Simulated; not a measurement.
**Calculated electrostatic potentials at the Se nuclei for CuSe**

Cell: a computed structure from the Materials Project (it need not be an observed phase), whose atoms a relaxation with PBE at fixed cell left in place.

Space group P6_3/mmc (No. 194); a = 4.0208, c = 17.4846 Å, γ = 120.00°.

| site | Wyckoff | site symmetry | x | y | z |
| --- | --- | --- | --- | --- | --- |
| Cu1 | 2d | -6m2 | 0.6667 | 0.3333 | 0.2500 |
| Cu3 | 4f | 3m. | 0.6667 | 0.3333 | 0.6077 |
| Se7 | 2c | -6m2 | 0.6667 | 0.3333 | 0.7500 |
| Se9 | 4e | 3m. | 0.0000 | 0.0000 | 0.5695 |

One atom of each set is listed.

The numbers come from a DFT calculation (PBE, plane waves and PAW, scalar-relativistic, collinear spin, 420 eV cutoff, Γ-centred 10×10×2 k-points, Fermi–Dirac smearing 0.05 eV). Start moments as typed (μB): 1 on each Cu, none on the rest.

The potential at a nucleus is that of all electrons and the other nuclei. A higher potential binds the core electrons more strongly, so differences between sites of one element are the initial-state part of core-level shifts.

**Question.** Rank the Se sites by the potential at the nucleus, lowest first, and give each against the lowest.
A. Se7: 5 Cu at 2.32–2.49 Å
B. Se9: 3 Cu at 2.42 Å, 1 Se at 2.43 Å

**Answer.** A (0.00 V), B (0.47 V).

The start moments die out, and the run ends without spin.

Time and hardware: the run behind this (12 atoms in its input) took 79 s (wall time) on 4 threads of Arm Neoverse V1. The command was `dft run input.yaml --threads 4 --pin off --max-ram 8192MiB --backend cpu --events-out ev --progress --plain --runs-dir out`. The host was shared with other jobs. The program was a development build.
